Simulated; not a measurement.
# CrClO (Pmmn): equation of state

An exercise on one series of results from a longer session: the logs are not shown, and one member is left open.

Program: an electronic-structure code. Level of theory: DFT r²SCAN, scalar-relativistic, plane waves, PAW. These are calculated values, not measurements.

The runs add the D3(BJ) dispersion term to the functional named.

### The system as given

It takes space group Pmmn (No. 59, orthorhombic). Conventional cell: a = 3.167 Å, b = 3.836 Å, c = 7.426 Å, α = 90.00°, β = 90.00°, γ = 90.00°. Cr (site symmetry mm2) is surrounded by 4 O at 1.96 to 2.02 Å and 2 Cl at 2.31 Å. Cl (site symmetry mm2) has 2 Cr at 2.31 Å as nearest neighbours. O (site symmetry mm2) is surrounded by 4 Cr at 1.96 to 2.02 Å.

Structure file:

```cif
data_structure
_symmetry_space_group_name_H-M 'P 1'
_symmetry_Int_Tables_number 1
_cell_length_a 3.1675
_cell_length_b 3.8361
_cell_length_c 7.4264
_cell_angle_alpha 90.000
_cell_angle_beta 90.000
_cell_angle_gamma 90.000
_cell_volume 90.24
loop_
_atom_site_label
_atom_site_type_symbol
_atom_site_fract_x
_atom_site_fract_y
_atom_site_fract_z
_atom_site_occupancy
Cr1 Cr 0.00000 0.00000 0.11267 1
Cr2 Cr 0.50000 0.50000 0.88733 1
Cl1 Cl 0.00000 0.50000 0.66103 1
Cl2 Cl 0.50000 0.00000 0.33897 1
O1 O 0.50000 0.00000 0.94359 1
O2 O 0.00000 0.50000 0.05641 1
```

An earlier run on this cell at r²SCAN gave 2.08 GPa at 15.039 Å³/atom (10×8×4 mesh).

Volume factors to run: 0.980, 1.020, 0.960, 1.040.

Set-up of the first run:

input.yaml reads:

```yaml
crystal:
  lattice:
    - [3.1461961415, 0.0, 0.0]
    - [0.0, 3.8103242809, 0.0]
    - [0.0, 0.0, 7.376586887]
  atoms:
    - { symbol: Cr, position: [0.0, 0.0, 0.1126719572], spin: 2.67 }
    - { symbol: Cr, position: [0.5, 0.5, 0.8873280428], spin: 2.67 }
    - { symbol: Cl, position: [0.0, 0.5, 0.6610285727] }
    - { symbol: Cl, position: [0.5, 0.0, 0.3389714273] }
    - { symbol: O, position: [0.5, 0.0, 0.9435872969] }
    - { symbol: O, position: [0.0, 0.5, 0.0564127031] }
basis:
  ecutwfc: 500
  ecutrho_ratio: 4
kpoints:
  mp_grid: { grid: [10, 8, 4] }
hamiltonian:
  xc: r2scan
  dispersion: d3bj
scf:
  occupations: { method: gaussian, width: 0.05 }
output:
  forces: true
  stress: true
  eigenvalues: true
  populations: true
magnetization:
  spin_polarized: true
relax:
  f_tol: 0.01
  max_steps: 40
  cell: { stress_tol: 0.1, fix: [volume] }
```

Launch:

```
dft run input.yaml --threads 4 --pin off --max-ram 10240MiB --backend cpu --events-out ev --progress --plain --runs-dir out
```

Steps of the session up to this table: Scaling the volume by 0.980; Volume × 1.020; Volume × 0.960; Volume × 1.040.

One table of the session follows, with a row left open; its other results are not shown here.

It belongs to the step «The fit». 

| volume (Å³/atom) | energy (meV/atom) | pressure (GPa) | moment of atom 1 (μB) |
| --- | --- | --- | --- |
| 14.438 | 16.84 | 4.73 | 2.41 |
| 14.738 | 9.35 | 3.28 | 2.42 |
| 15.039 | 4.35 | 2.08 | 2.43 |
| 15.340 | ? | ? | ? |
| 15.641 | 0.00 | 0.37 | 2.44 |

**Question.** Estimate the row for volume (Å³/atom) = 15.340.

Worked estimate for «energy (meV/atom)». A straight line through the neighbours (15.039, 4.35) and (15.641, 0.00) gives 4.35 + (0.00 − 4.35) × (15.340 − 15.039) / (15.641 − 15.039) = 2.17; a parabola fitted to 3 rows on both sides gives 1.23.

The run gave: energy (meV/atom): 1.36; pressure (GPa): 1.13; moment of atom 1 (μB): 2.43. In «energy (meV/atom)» the line misses by +0.81 and the parabola by -0.13.

Caveats from the session: Warnings in the runs' records: dispersion damping borrowed, relaxed geometry near dispersion switch, stability check not made.

Cost: 5 of the runs behind this (inputs of 6 atoms) took 26 to 36 s of wall time each (median 32 s), on 4 threads of AMD EPYC 9R45 (Zen 5). The hosts were shared with other jobs. The program was a development build.
